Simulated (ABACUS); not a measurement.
Here is an ABACUS 3.10.1 calculation.

Contents of INPUT:

```
INPUT_PARAMETERS
suffix              SiRu
calculation         scf
basis_type          lcao
pseudo_dir          ./
orbital_dir         ./
symmetry            1
dft_functional      pbe
ecutwfc             100
pseudo_rcut         10
nspin               1
nbands              14
ks_solver           genelpa
smearing_method     fd
smearing_sigma      0.00367493
scf_thr             1e-07
scf_nmax            100
mixing_type         broyden
mixing_beta         0.7
cal_force           1
cal_stress          1
out_mul             1
```

The input STRU:

```
ATOMIC_SPECIES
Ru 101.0700 Ru.upf
Si 28.0850 Si.upf

NUMERICAL_ORBITAL
Ru_confined-atom_7au_3s2p2d1f.orb
Si_confined-atom_7au_2s2p1d.orb

LATTICE_CONSTANT
1.8897261246

LATTICE_VECTORS
2.9161240700 0.0000000000 0.0000000000
0.0000000000 2.9161240700 0.0000000000
0.0000000000 0.0000000000 2.9161240700

ATOMIC_POSITIONS
Direct

Ru
0.0
1
-0.0067620000 -0.0127270000 -0.0075110000 1 1 1

Si
0.0
1
0.4961870000 0.5127190000 0.5097410000 1 1 1
```

File KPT:

```
K_POINTS
0
Gamma
9 9 9 0 0 0
```

Potentials or basis: PseudoDojo NC SR 0.4.1 PBE standard, DZP LCAO (the cutoffs set its grid).

The run is started by

```console
$ OMP_NUM_THREADS=1 mpirun -np 4 abacus > log
```

(1) Estimate the largest force.

(2) Predict the pressure.

## Answers

(1) 0.517 eV/Å.

(2) 8.5 GPa.

Caveat: the atomic orbitals were generated for these runs and aren't a published set; the basis of atomic orbitals isn't converged, which shifts pressures, moduli and gaps.

The PBE single point behind this (2 atoms in its input) took 9.1 s on 4 MPI ranks of AMD EPYC 7B13 (Zen 3). The host was shared with other jobs.
